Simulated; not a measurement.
From input file to script: TiSi, space group Amm2.

```yaml
crystal:
  lattice:
    - [3.798949, 0.0, 0.0]
    - [0.0, 1.806697, 2.139481]
    - [0.0, -1.806697, 2.139481]
  atoms:
    - { symbol: Ti, position: [0.0, 0.044836, 0.044836] }
    - { symbol: Si, position: [0.5, 0.556664, 0.556664] }
basis:
  ecutwfc: 421.77648681281397
kpoints:
  mp_grid:
    grid: [8, 10, 10]
hamiltonian:
  xc: pbesol
  pseudopotentials:
    kind: paw
scf:
  occupations:
    method: cold
    width: 0.05
phonons:
  method: fd
  supercell: [2, 2, 2]
  temperatures:
    t_min: 0.0
    t_max: 1000.0
    t_step: 100.0
```

Script `phonons_tisi.py`:
```python
from pathlib import Path

import dft as az
import numpy as np

vectors = np.array([
    [3.798949, 0.0, 0.0],
    [0.0, 1.806697, 2.139481],
    [0.0, -1.806697, 2.139481],
])
xtal = (
    az.Lattice.of(vectors)
    .atom("Ti", [0.0, 0.044836, 0.044836])
    .atom("Si", [0.5, 0.556664, 0.556664])
)

base = (
    xtal.calculation()
    .functional(az.Functional.PBESOL)
    .pseudopotentials("paw")
    .basis(31 * az.Ry)
    .occupations("Marzari-Vanderbilt", width=0.05)
    .kpoints(8, 10, 10)
    .phonons("fd", supercell=2, temperatures=(0, 1000, 100))
)
done = base.run(threads=1, pin="off", runs_dir="out")
folder = Path(done.output_folder) / "results"
ph = done.phonons

for mode, w in enumerate(ph.gamma_omega_inv_cm, start=1):
    print(f"Gamma mode {mode:2d}: {w:8.1f} 1/cm  {w / 33.35641:7.3f} THz")
print(f"{ph.n_members} displaced supercells, sum-rule residual {ph.asr_residual_pre_ev_ang2:.1e} eV/A^2")
sums = ph.harmonic_sums
print(f"zero-point energy {1000 * sums.zero_point_energy_ev:.2f} meV per cell")
t, f_vib = np.asarray(sums.temperatures_k), np.asarray(sums.vibrational_free_energy_ev)
for temperature, value in zip(t, f_vib):
    print(f"T = {temperature:6.0f} K   F_vib = {1000 * value:9.2f} meV per cell")
```

Running `python phonons_tisi.py` prints:
```text
Gamma mode  1:      0.0 1/cm    0.000 THz
Gamma mode  2:      0.0 1/cm    0.000 THz
Gamma mode  3:      0.0 1/cm    0.000 THz
Gamma mode  4:    119.1 1/cm    3.572 THz
Gamma mode  5:    308.4 1/cm    9.247 THz
Gamma mode  6:    355.3 1/cm   10.651 THz
4 displaced supercells, sum-rule residual 6.9e-05 eV/A^2
zero-point energy 84.76 meV per cell
T =      0 K   F_vib =     84.76 meV per cell
T =    100 K   F_vib =     80.11 meV per cell
T =    200 K   F_vib =     54.18 meV per cell
T =    300 K   F_vib =      7.81 meV per cell
T =    400 K   F_vib =    -54.14 meV per cell
T =    500 K   F_vib =   -128.32 meV per cell
T =    600 K   F_vib =   -212.48 meV per cell
T =    700 K   F_vib =   -305.04 meV per cell
T =    800 K   F_vib =   -404.87 meV per cell
T =    900 K   F_vib =   -511.06 meV per cell
T =   1000 K   F_vib =   -622.95 meV per cell
```

The cell isn't relaxed first, so the values belong to this volume. The mesh is modest for a metal, so energies can be off by several to tens of meV an atom and pressures by half a GPa or more; differences at equal mesh fare better. A negative frequency stands for an imaginary mode. The structure comes from a database of computed cells and needn't be a stable or known phase. The structure is taken as given and the supercell is small; imaginary modes can come from an unrelaxed or unstable start. Phonons of metals also depend on mesh and smearing. Timing: 6.6 min on 1 thread of Arm Neoverse V1, on a shared host, peak memory 1.2 GiB.

(Lines on the test bed's own set-up are left out of the output.)
